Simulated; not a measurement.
TiPd:

```xyz
2
Lattice="3.1800 0.0000 0.0000 0.0000 3.1800 0.0000 0.0000 0.0000 3.1800" Properties=species:S:1:pos:R:3 pbc="T T T"
Pd    0.0000    0.0000    0.0000
Ti    1.5900    1.5900    1.5900
```

```yaml
Program: an electronic-structure code
Task: relaxation of cell and atoms
Functional: PBEsol
Dispersion: D3(BJ)-ATM
Potentials_or_basis: built-in PAW
Cutoff: "420 eV (not typed: the program's choice for these potentials)"
k_mesh: 8 × 8 × 8
Occupations: fermi-dirac, width 0.05 eV
Spin: no spin polarisation
```

At the start: volume 16.08 Å³/atom.

Question: Where does the relaxation end?

Answer: It ends after 5 steps and the volume is 14.95 Å³/atom (-7.0 %); space group Pm-3m (No. 221, to 0.05 Å).

Step by step:
```
step  energy change (eV)  largest force (eV/Å)  volume (Å³)
   1              0.0000                0.0000        32.16
   2             -0.0849                0.0000        30.19
   3             -0.0864                0.0000        29.86
   4             -0.0865                0.0000        29.90
   5             -0.0859                0.0000        29.90
```

Final structure:
```xyz
2
Lattice="3.1037 0.0000 0.0000 0.0000 3.1037 0.0000 0.0000 0.0000 3.1037" Properties=species:S:1:pos:R:3 pbc="T T T"
Pd    0.0000    0.0000    0.0000
Ti    1.5519    1.5519    1.5519
```

Caveat: the plane-wave basis is chosen anew once the cell has moved, so the energies of steps on either side of that aren't comparable; pairwise dispersion overbinds metals, which lowers pressure and volume; the PAW data sets come from PBE, with cores solved anew for the run's functional, which leaves a small shift of forces and pressure.

The run behind this (2 atoms in its input) needed 4.7 s of wall time on 2 threads of Arm Neoverse V2, with a peak memory of 0.31 GiB. Command: `dft run input.yaml --threads 2 --pin off --max-ram 5632MiB --backend cpu --events-out ev --progress --plain --runs-dir out`. The host was shared with other jobs. The program was a development build.
